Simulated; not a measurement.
# CuO (Tenorite): the effect of functional

The system is CuO (Tenorite).

```
Cu O
1.0
     2.32891   -1.70190    0.00000
     2.32891    1.70190    0.00000
    -0.85478    0.00000    5.02548
Cu O
2 2
Direct
  0.49680 0.00320 0.50000
  0.00320 0.49680 0.00000
  0.40560 0.57140 0.75370
  0.57140 0.40560 0.25370
```

The cell isn't the ideal one: volume scaled by 0.98.

Alike in all runs:

| Quantity | Value |
| --- | --- |
| Program | unnamed code |
| Task | single point |
| Potentials or basis | built-in PAW |
| k mesh | 10 × 10 × 5 |
| Occupations | fermi-dirac, width 0.05 eV |
| Spin | no spin polarisation |

One run gave: pressure -6.1 GPa; largest force 0.79 eV/Å. Which functional did it use?
A. LDA
B. PBEsol
C. r2SCAN

A.

```csv
functional,cutoff,pressure (GPa),largest force (eV/Å)
LDA,420 eV (not typed: the program's choice for these potentials),-6.1,0.79
PBEsol,420 eV (not typed: the program's choice for these potentials),0.9,0.78
r2SCAN,500 eV (not typed: the program's choice for these potentials),2.5,0.80
```

Caveats: the run has no spin polarisation; the PAW data sets come from PBE, with cores solved anew for the run's functional, which leaves a small shift of forces and pressure.

Wall times with 4 atoms in the input: PBEsol single point, 12 s; LDA single point, 13 s; r2SCAN single point, 34 s. They ran on 2 threads of Intel Xeon at 2.5 GHz (Skylake/Cascade Lake). This isn't a like-for-like benchmark. The hosts were shared, so the times are rough. The program was a development build.
